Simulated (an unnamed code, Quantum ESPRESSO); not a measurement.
# SiC (Moissanite 3C): Raman and infrared activity

Aim: Raman and infrared lines of SiC (Moissanite 3C).

Main program and level: Quantum ESPRESSO 8.0 development, patched; DFT LDA, scalar-relativistic, plane waves, PseudoDojo norm-conserving pseudopotentials.

Experimental background.

For SiC, 3C polytype (zincblende) (single crystals from silicon oxide and carbon black reaction at 2800 K, annealed in air), “On melting of silicon carbide under pressure” (2012, arxiv:1210.3244) quotes earlier work: lattice constant a (a of cubic 3C-SiC starting crystals) 4.357 Å [Starting-material characterisation; no method, uncertainty or temperature given].

For SiC, cubic 3C zincblende (literature value), “Insight into the structural, elastic and electronic properties of a new orthorhombic 6O-SiC polytype” (2020, pmc:7200658) quotes earlier work: band gap (indirect gap) 2.4 eV [literature value; measurement temperature and method not stated].

For SiC, 3C (beta, cubic zinc blende) (literature average; scatter up to 0.2), “Infrared properties of SiC particles” (1999, arxiv:astro-ph/9903031) quotes earlier work: ε∞ (high-frequency dielectric constant) 6.49 [average of published experimental values; polytype label garbled in the row, 3C inferred …].

For SiC, zincblende 3C (polycrystalline, some 6H present) (un-implanted polycrystalline wafer, mainly 3C with some 6H), “The effects of helium, strontium, and silver triple ions implanted into SiC” (2023, pmc:10585298) gives, by Raman spectroscopy, 532 nm: Raman mode (TO, upper component of the split transverse peak) about 794.3 cm⁻¹ [polycrystalline mixed 3C/6H wafer; TO peak is split, unlike ideal 3C].

“Optical properties of silicon carbide for astrophysical applications I. New laboratory infrared reflectance spectra and optical constants” (2008, arxiv:0803.1210) reports for SiC, 3C (zinc blende), by FTIR reflectance, classical dispersion analysis (high-purity CVD 3C-SiC wafer, 292 K): infrared mode (TO at Gamma) about 797.5 cm⁻¹ [TO position from reflectance band and dispersion fit; imperfect surface polish].

## Step 1: The starting structure

It takes space group F-43m (No. 216, cubic). The conventional cell has a = 4.358 Å, b = 4.358 Å, c = 4.358 Å, α = 90.00°, β = 90.00°, γ = 90.00°. Nearest to Si lie 4 C at 1.89 Å. Nearest to C lie 4 Si at 1.89 Å. Farther neighbours are not listed.

## Step 2: A first look

Before anything dear is run, a loose run with smearing shows whether this is a metal and how far the cell is from rest.

Input file probe.in:

```
 &control
    calculation='scf',
    prefix='x',
    outdir='./tmp',
    pseudo_dir='./pseudo',
    tprnfor=.true.,
    tstress=.true.,
    verbosity='high',
 /
 &system
    ibrav=0,
    nat=2,
    ntyp=2,
    ecutwfc=82.0,
    occupations='smearing',
    smearing='gaussian',
    degauss=0.01,
 /
 &electrons
    conv_thr=1.0d-07,
    mixing_beta=0.7,
    electron_maxstep=100,
 /
ATOMIC_SPECIES
 Si     28.0850  Si.upf
 C      12.0110  C.upf
CELL_PARAMETERS angstrom
    -2.179000000    0.000000000    2.179000000
     0.000000000    2.179000000    2.179000000
    -2.179000000    2.179000000    0.000000000
ATOMIC_POSITIONS crystal
 Si     0.000000000   0.000000000   0.000000000
 C      0.250000000   0.250000000   0.250000000
K_POINTS automatic
 8 8 8 0 0 0
```

Started as:

```console
$ OMP_NUM_THREADS=1 mpirun -n 2 pw.x -nk 2 -in probe.in > probe.out
```

The log of the run:

```text
[banners, grids, parts of the stress and lines that vanish by symmetry left out]
Program PWSCF v.8.0dev
     Message from routine setup:
     using ibrav=0 with symmetry is DISCOURAGED, use correct ibrav instead
[...]
kinetic-energy cutoff     =      82.0000  Ry
     charge density cutoff     =     328.0000  Ry
     scf convergence threshold =      1.0E-07
[...]
Exchange-correlation= SLA-PW-NOGX-NOGC
                           (   1   4   0   0   0   0   0)
[...]
24 Sym. Ops. (no inversion) found
[...]
(     0          1          0      )
                  (     0          0          1      )
[...]
(  0.0000000  1.0000000  0.0000000 )
                  (  0.0000000  0.0000000  1.0000000 )
[...]
(     1          0         -1      )
                  (     0          0         -1      )
[...]
(  0.0000000  1.0000000  0.0000000 )
[...]
(    -1          0          1      )
                  (    -1          0          0      )
[...]
(  0.0000000  0.0000000  1.0000000 )
                  (  0.0000000 -1.0000000  0.0000000 )
[...]
number of k points=    29  Gaussian smearing, width (Ry)=  0.0100
[...]
End of self-consistent calculation
[...]
the Fermi energy is     9.9920 ev
!    total energy              =     -20.63318244 Ry
[...]
convergence has been achieved in   8 iterations
[...]
atom    1 type  1   force =     0.00000000    0.00000000    0.00000000
     atom    2 type  2   force =     0.00000000    0.00000000    0.00000000
[...]
Total force =     0.000000     Total SCF correction =     0.000000
[...]
total   stress  (Ry/bohr**3)                   (kbar)     P=      -49.53
[...]
XML data file, charge density, pseudopotentials, collected wavefunctions

   JOB DONE.
```

Elapsed: 3.9 s, on 2 MPI ranks of Intel Xeon Platinum 8488C (Sapphire Rapids), shared host; 6.9 s of CPU time.

This step gave:

| Property | Result |
| --- | --- |
| volume per atom | 10.35 Å³ |
| pressure | -4.953 GPa |
| gap on the k-mesh | 1.328 eV |

A gap of 1.3 eV opens on this mesh, so the crystal is taken as an insulator; the start stands at -5.0 GPa.

## Step 3: Relaxing the cell and atoms

The relaxation runs at a cutoff a fifth above that of the response, since stress converges more slowly with the basis than frequencies do. Forces and stress are brought to rest with tight thresholds.

Input file relax.in:

```
 &control
    calculation='vc-relax',
    prefix='x',
    outdir='./tmp',
    pseudo_dir='./pseudo',
    tprnfor=.true.,
    tstress=.true.,
    forc_conv_thr=2.0d-05,
    etot_conv_thr=1.0d-07,
    nstep=40,
 /
 &system
    ibrav=0,
    nat=2,
    ntyp=2,
    ecutwfc=98,
    occupations='fixed',
    nbnd=6,
 /
 &electrons
    conv_thr=1.0d-11,
    mixing_beta=0.7,
    electron_maxstep=100,
 /
 &ions
 /
 &cell
    press_conv_thr=0.2,
 /
ATOMIC_SPECIES
 Si     28.0850  Si.upf
 C      12.0110  C.upf
CELL_PARAMETERS angstrom
    -2.179000000    0.000000000    2.179000000
     0.000000000    2.179000000    2.179000000
    -2.179000000    2.179000000    0.000000000
ATOMIC_POSITIONS crystal
 Si     0.000000000   0.000000000   0.000000000
 C      0.250000000   0.250000000   0.250000000
K_POINTS automatic
 10 10 10 0 0 0
```

Started as:

```console
$ OMP_NUM_THREADS=1 mpirun -n 2 pw.x -nk 2 -in relax.in > relax.out
```

The log of the run:

```text
[banners, grids, parts of the stress and lines that vanish by symmetry left out]
[banner, memory and clock lines left out]
Program PWSCF v.8.0dev

[...]
kinetic-energy cutoff     =      98.0000  Ry
     charge density cutoff     =     392.0000  Ry
     scf convergence threshold =      1.0E-11
[...]
energy convergence thresh.=      1.0E-07
     force convergence thresh. =      2.0E-05
     press convergence thresh. =      2.0E-01
     Exchange-correlation= SLA-PW-NOGX-NOGC
                           (   1   4   0   0   0   0   0)
[...]
24 Sym. Ops. (no inversion) found
[...]
number of k points=    47
[...]
End of self-consistent calculation
[...]
highest occupied, lowest unoccupied level (ev):     9.2524   10.5812
!    total energy              =     -20.63330537 Ry
[...]
convergence has been achieved in  16 iterations
[...]
atom    1 type  1   force =     0.00000000    0.00000000    0.00000000
     atom    2 type  2   force =    -0.00000000    0.00000000   -0.00000000
     Total force =     0.000000     Total SCF correction =     0.000000
[...]
total   stress  (Ry/bohr**3)                   (kbar)     P=      -48.93
[...]
number of bfgs steps    =   0
[...]
CELL_PARAMETERS (angstrom)
[...]
ATOMIC_POSITIONS (crystal)
Si               0.0000000000        0.0000000000        0.0000000000
C                0.2500000000        0.2500000000        0.2500000000
[...]
New effective cutoffs (rho, wfc):  397.75   99.64
[...]
End of self-consistent calculation
[...]
highest occupied, lowest unoccupied level (ev):     9.5684   10.8769
!    total energy              =     -20.63382118 Ry
[...]
convergence has been achieved in  10 iterations
[...]
atom    1 type  1   force =     0.00000000   -0.00000000   -0.00000000
     atom    2 type  2   force =     0.00000000    0.00000000   -0.00000000
     Total force =     0.000000     Total SCF correction =     0.000000
[...]
total   stress  (Ry/bohr**3)                   (kbar)     P=        6.12
[...]
number of bfgs steps    =   1
[...]
CELL_PARAMETERS (angstrom)
[...]
ATOMIC_POSITIONS (crystal)
Si              -0.0000000000       -0.0000000000        0.0000000000
C                0.2500000000        0.2500000000        0.2500000000
[...]
New effective cutoffs (rho, wfc):  397.02   99.46
[...]
End of self-consistent calculation
[...]
highest occupied, lowest unoccupied level (ev):     9.5334   10.8441
!    total energy              =     -20.63382872 Ry
[...]
convergence has been achieved in  10 iterations
[...]
atom    1 type  1   force =    -0.00000000    0.00000000    0.00000000
     atom    2 type  2   force =     0.00000000    0.00000000    0.00000000
     Total force =     0.000000     Total SCF correction =     0.000000
[...]
total   stress  (Ry/bohr**3)                   (kbar)     P=       -0.20
[...]
number of bfgs steps    =   2
[...]
small trust_radius: resetting bfgs history
[...]
CELL_PARAMETERS (angstrom)
[...]
ATOMIC_POSITIONS (crystal)
Si               0.0000000000        0.0000000000       -0.0000000000
C                0.2500000000        0.2500000000        0.2500000000
[...]
New effective cutoffs (rho, wfc):  397.05   99.47
[...]
End of self-consistent calculation
[...]
highest occupied, lowest unoccupied level (ev):     9.5347   10.8453
!    total energy              =     -20.63382873 Ry
[...]
convergence has been achieved in   7 iterations
[...]
atom    1 type  1   force =    -0.00000000   -0.00000000    0.00000000
     atom    2 type  2   force =     0.00000000    0.00000000   -0.00000000
     Total force =     0.000000     Total SCF correction =     0.000000
[...]
total   stress  (Ry/bohr**3)                   (kbar)     P=        0.03
[...]
bfgs converged in   4 scf cycles and   3 bfgs steps
[...]
End of BFGS Geometry Optimization
     Final enthalpy           =     -20.6338287306 Ry
     File ./tmp/x.bfgs deleted, as requested
[...]
CELL_PARAMETERS (angstrom)
[...]
ATOMIC_POSITIONS (crystal)
Si               0.0000000000        0.0000000000       -0.0000000000
C                0.2500000000        0.2500000000        0.2500000000
[...]
Final scf calculation at the relaxed structure.
[...]
kinetic-energy cutoff     =      98.0000  Ry
     charge density cutoff     =     392.0000  Ry
     scf convergence threshold =      1.0E-13
[...]
press convergence thresh. =      2.0E-01
     Exchange-correlation= SLA-PW-NOGX-NOGC
                           (   1   4   0   0   0   0   0)
[...]
24 Sym. Ops. (no inversion) found
[...]
number of k points=    47
[...]
c_bands:  1 eigenvalues not converged
[...]
End of self-consistent calculation
[...]
highest occupied, lowest unoccupied level (ev):     9.5347   10.8453
!    total energy              =     -20.63382830 Ry
[...]
convergence has been achieved in  21 iterations
[...]
atom    1 type  1   force =     0.00000000    0.00000000    0.00000000
     atom    2 type  2   force =     0.00000000    0.00000000    0.00000000
     Total force =     0.000000     Total SCF correction =     0.000000
[...]
total   stress  (Ry/bohr**3)                   (kbar)     P=        0.04
[...]
XML data file, charge density, pseudopotentials, collected wavefunctions
```

The job ended after 32 s (2 MPI ranks).

Step by step:

```
step  energy less that of the first step (eV)  largest force (eV/Å)  pressure (GPa)  volume (Å³)
   1                                   0.0000                0.0000           -4.89        20.69
   2                                  -0.0070                0.0000            0.61        20.18
   3                                  -0.0071                0.0000           -0.02        20.24
   4                                  -0.0071                0.0000            0.00        20.23
   5                                  -0.0071                0.0000            0.00        20.23
```

```
conventional cell, symmetrised  before  after  change
                         a (Å)   4.358  4.326  -0.7 %
                         b (Å)   4.358  4.326  -0.7 %
                         c (Å)   4.358  4.326  -0.7 %
              volume (Å³/atom)   10.35  10.12  -2.2 %
```

The relaxed structure:

```
CELL_PARAMETERS angstrom
-2.16279 0.00000 2.16279
0.00000 2.16279 2.16279
-2.16279 2.16279 0.00000
ATOMIC_POSITIONS crystal
Si 0.00000 0.00000 0.00000
C 0.25000 0.25000 0.25000
```

The last row of the table of steps is pw.x's closing run on a basis chosen anew for the final cell, so its energy can jump.

Numbers from this step:

```
volume per atom   : 10.12 Å³
pressure          : 0.004 GPa
gap on the k-mesh : 1.311 eV
```

The volume changes by -2.2 % from the cell with which this run began.

## Step 4: Self-consistent run for the response

Perturbation theory inherits every error of the wavefunctions, so the threshold is set near the limit of the arithmetic. With a gap, occupations are fixed, which also allows the response to an electric field.

Input file scf.in:

```
 &control
    calculation='scf',
    prefix='x',
    outdir='./tmp',
    pseudo_dir='./pseudo',
    tprnfor=.true.,
    tstress=.true.,
 /
 &system
    ibrav=0,
    nat=2,
    ntyp=2,
    ecutwfc=82.0,
    occupations='fixed',
    nbnd=6,
 /
 &electrons
    conv_thr=1.0d-12,
    mixing_beta=0.7,
    electron_maxstep=100,
 /
ATOMIC_SPECIES
 Si     28.0850  Si.upf
 C      12.0110  C.upf
CELL_PARAMETERS angstrom
    -2.162793320    0.000000000    2.162793320
     0.000000000    2.162793320    2.162793320
    -2.162793320    2.162793320    0.000000000
ATOMIC_POSITIONS crystal
 Si     0.000000000   0.000000000   0.000000000
 C      0.250000000   0.250000000   0.250000000
K_POINTS automatic
 12 12 12 0 0 0
```

Started as:

```console
$ OMP_NUM_THREADS=1 mpirun -n 2 pw.x -nk 2 -in scf.in > scf.out
```

The log of the run:

```text
[banners, grids, parts of the stress and lines that vanish by symmetry left out]
[banner, memory and clock lines left out]
Program PWSCF v.8.0dev

[...]
kinetic-energy cutoff     =      82.0000  Ry
     charge density cutoff     =     328.0000  Ry
     scf convergence threshold =      1.0E-12
[...]
Exchange-correlation= SLA-PW-NOGX-NOGC
                           (   1   4   0   0   0   0   0)
[...]
24 Sym. Ops. (no inversion) found
[...]
number of k points=    72
[...]
c_bands:  1 eigenvalues not converged
[...]
End of self-consistent calculation
[...]
highest occupied, lowest unoccupied level (ev):     9.5347   10.8453
!    total energy              =     -20.63379391 Ry
[...]
convergence has been achieved in  16 iterations
[...]
atom    1 type  1   force =    -0.00000000    0.00000000   -0.00000000
     atom    2 type  2   force =     0.00000000    0.00000000    0.00000000
     Total force =     0.000000     Total SCF correction =     0.000000
[...]
total   stress  (Ry/bohr**3)                   (kbar)     P=       -0.70
[...]
XML data file, charge density, pseudopotentials, collected wavefunctions
```

Run time: 9.5 s. Hardware: 2 MPI ranks.

Read from the output:

```
pressure : -0.07000 GPa
```

The cell stands at -0.070 GPa, close enough for phonons.

(Part 1 of 3 ends here.)

[Host names and launcher messages were left out of these logs when they were recorded.]

[Logs are printed without paths, hosts, clocks, repeated set-up lines and the standing remarks that a program may print on its own settings, such as how far it seeks lower states.]

[Hosts, paths, dates, database ids (printed as entryN), source tags and the programs' standing remarks are cut or masked in the printed files.]
